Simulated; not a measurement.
# NbPd3: properties at the relaxed cell

An exercise on one series of results from a longer session: the logs are not shown, and one member is left open.

Program: an electronic-structure code. Level of theory: DFT PBE, scalar-relativistic, plane waves, PAW. These are calculated values, not measurements.

**The starting structure**

The structure is tetragonal, space group I4/mmm (No. 139). Conventional cell: a = 3.931 Å, b = 3.931 Å, c = 8.078 Å, α = 90.00°, β = 90.00°, γ = 90.00°. Nb (site symmetry 4/mmm) has 12 Pd at 2.78 to 2.82 Å as nearest neighbours. Pd (site symmetry -4m2) is surrounded by 8 Pd at 2.78 to 2.82 Å and 4 Nb at 2.82 Å. Around Pd (site symmetry 4/mmm) lie 4 Nb at 2.78 Å and 8 Pd at 2.82 Å.

Coordinates:

```
CELL_PARAMETERS angstrom
-1.96537 1.96537 4.03914
1.96537 -1.96537 4.03914
1.96537 1.96537 -4.03914
ATOMIC_POSITIONS crystal
Nb 0.00000 0.00000 0.00000
Pd 0.75000 0.25000 0.50000
Pd 0.25000 0.75000 0.50000
Pd 0.50000 0.50000 0.00000
```

It is the result of an earlier relaxation at this level (volume 15.60 Å³/atom; gap on the mesh: none (metal)).

Set-up of the first run:

The input, input.yaml:

```yaml
crystal:
  lattice:
    - [-1.9455174764, 1.9455174764, 3.9983401875]
    - [1.9455174764, -1.9455174764, 3.9983401875]
    - [1.9455174764, 1.9455174764, -3.9983401875]
  atoms:
    - { symbol: Nb, position: [0.0, 0.0, 0.0] }
    - { symbol: Pd, position: [0.75, 0.25, 0.5] }
    - { symbol: Pd, position: [0.25, 0.75, 0.5] }
    - { symbol: Pd, position: [0.5, 0.5, 0.0] }
basis:
  ecutwfc: 420
kpoints:
  mp_grid: { grid: [16, 16, 16] }
hamiltonian:
  xc: pbe
scf:
  occupations: { method: gaussian, width: 0.1 }
output:
  forces: true
  stress: true
  eigenvalues: true
  write_density: true
  write_potential: true
  elf: true
  volumetric_format: npy
relax:
  adjacent_minimum: "off"
  f_tol: 0.01
  max_steps: 30
  cell: { stress_tol: 0.1, fix: [volume] }
```

Run with:

```sh
> dft run input.yaml --threads 1 --pin off --max-ram 2560MiB --backend cpu --events-out ev --progress --plain --runs-dir out
```

Steps of the session up to this table: The cell scaled to 0.97 of its volume; Point at V/V0 = 1.03; Point at V/V0 = 0.94; Volume × 1.06; Point at V/V0 = 0.91; The cell scaled to 1.10 of its volume; Volume × 0.88.

One of the session's tables, all rows but one given; the rest of the session is left out.

It belongs to the step «Energy against volume». 

| volume (Å³/atom) | energy above the lowest point (meV/atom) | pressure (GPa) |
| --- | --- | --- |
| 13.730 | 179.5 | 34.89 |
| 14.198 | 94.4 | 23.69 |
| 14.666 | ? | ? |
| 15.134 | 9.2 | 6.53 |
| 15.602 | 0.0 | 0.00 |
| 16.070 | 8.2 | -5.44 |
| 16.538 | 31.0 | -9.97 |
| 17.162 | 79.8 | -14.84 |

**Question.** Estimate the row for volume (Å³/atom) = 14.666.

Worked estimate for «energy above the lowest point (meV/atom)». A straight line through the neighbours (14.198, 94.4) and (15.134, 9.2) gives 94.4 + (9.2 − 94.4) × (14.666 − 14.198) / (15.134 − 14.198) = 51.8; a parabola fitted to 4 rows on both sides gives 39.2.

As computed: energy above the lowest point (meV/atom): 39.3; pressure (GPa): 14.34. In «energy above the lowest point (meV/atom)» the line misses by +12.5 and the parabola by -0.1.

Wall-clock times with 4 atoms in the input, where recorded: PBE cell relaxation, 85 s; PBE fixed-volume relaxation (7 runs), 81 s to 2 min each. They ran on one thread of Intel Xeon Platinum 8259CL (Skylake/Cascade Lake). Each time covers all that its run computed. The hosts were shared, and the program was a development build.
